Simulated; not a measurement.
Runs of the program on Pa. It takes space group I4/mmm (No. 139, tetragonal). Conventional cell: a = 3.925 Å, b = 3.925 Å, c = 3.238 Å, α = 90.00°, β = 90.00°, γ = 90.00°. Around Pa (site symmetry 4/mmm) lie 10 Pa at 3.21 to 3.24 Å.

```tsv
task	level	cell	cutoff (eV)	pressure (GPa)
single point	PBEsol	strain_z = 0	207	-6.0
band structure	r2SCAN	as given	207	-2.0
band structure	PBEsol	as given	207	-6.0
band structure	LDA	as given	206	(a)
```

Alike in all rows: potentials or basis all-electron LAPW, scalar-relativistic; no spin polarisation; k mesh 11 × 11 × 11; smearing fermi-dirac 0.05 eV; basis error allowed 0.001 eV/atom.

Q: Estimate the missing entries.

A: (a) -8.0.

Caveats: an open f shell can end in a state above the lowest.

Cost: 4 timed runs behind this needed 11 to 23 s of wall time each, on 2 threads of AMD EPYC 7R43 (Zen 3). The hosts were shared with other jobs. The program was a development build.
